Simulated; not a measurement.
Trial structures of Li2O: starts and ends

Computed with DFT PBE, scalar-relativistic, plane waves, PAW. All cells share a 420 eV cutoff and Γ-centred k meshes spaced about 0.3 Å⁻¹ or finer (0.25 for metals, 2π included). No spin polarisation in the final relaxations.

Each guess was relaxed in cell and atoms at zero pressure, within the symmetry of its start. All energies are static (0 K, no zero-point motion). Coordination counts O atoms around Li (those within 1.25 times the shortest such distance or 1.15 times the sum of covalent radii; a plus sign parts nearer from farther groups).

```
guess    made from  start group  V start (Å³/atom)                end group  V end (Å³/atom)  coordination at the end  gap on mesh (eV)  E over the lowest end (meV/atom)
    1   Ag2Se type         Cmce                9.5                        ?                ?                        ?                 ?                                 ?
    2   PbBr2 type     P4_2/mnm               12.2   P4_2/mnm (anti-rutile)              9.6                     Li 3              3.50                                49
    3  random cell     I4_1/amd               10.7  I4_1/amd (anti-anatase)             11.0                     Li 3              2.72                                69
    4    Ba2N type         R-3m               12.7    Fm-3m (anti-fluorite)              8.2                     Li 4              4.98                                 0
```

Guess 1 as it starts:

```cif
data_structure
_symmetry_space_group_name_H-M 'Cmce'
_symmetry_Int_Tables_number 64
_cell_length_a 3.7307
_cell_length_b 5.7133
_cell_length_c 5.3285
_cell_angle_alpha 90.000
_cell_angle_beta 90.000
_cell_angle_gamma 90.000
_cell_volume 113.58
loop_
_atom_site_label
_atom_site_type_symbol
_atom_site_symmetry_multiplicity
_atom_site_Wyckoff_symbol
_atom_site_fract_x
_atom_site_fract_y
_atom_site_fract_z
_atom_site_occupancy
Li1 Li 8 f 0.50000 0.65594 0.36941 1
O1 O 4 a 0.50000 0.00000 0.50000 1
```

**Question.** Fill in the missing row: what does this guess relax into, and where does it rank?

**Answer.** It ends in space group Cmce (No. 64), with a = 3.376 Å, b = 5.191 Å, c = 5.685 Å, 8.3 Å³/atom and a gap of 4.59 eV. It lies 133 meV/atom over the lowest end, above guess 3 and so the highest of the set. Counting O atoms around Li, this end has Li 3+1 and the lowest (guess 4) has Li 4.

Space group Cmce (No. 64). a = 3.376 Å, b = 5.191 Å, c = 5.685 Å, α = 90.00°, β = 90.00°, γ = 90.00°
| atom | site | symmetry | x | y | z |
| --- | --- | --- | --- | --- | --- |
| Li | 8f | m.. | 0.5000 | 0.6572 | 0.3792 |
| O | 4a | 2/m.. | 0.5000 | 0.0000 | 0.5000 |

Formation energies are uncorrected and refer to the elements' standard structures at the same level (O₂ as a molecule).

**Question.** Is the lowest end bound against the elements?

**Answer.** Yes: its formation energy is −1.841 eV/atom. Whether it is stable depends on the other phases of the system, which aren't compared here.

Kohn–Sham gaps at this level usually fall short of measured ones. With atoms moved at random, Fm-3m, P4_2/mnm and I4_1/amd came back. Without a clear test, and held by symmetry: Cmce. The Fm-3m cell has the structure into which a cell as deposited in COD relaxes. Some types were kept out of the candidates beforehand, so the set may lack a known form.

Cost: 9 of the runs behind this (inputs of 3 to 6 atoms; 1 unconverged or failed) lasted 2.3 to 27 s of wall time each (median 15 s), on one thread of Arm Neoverse V2. Launch command: `dft run input.yaml --threads 1 --pin off --max-ram 2560MiB --backend cpu --events-out ev --progress --plain --runs-dir out`. The hosts were shared, and the program was a development build.
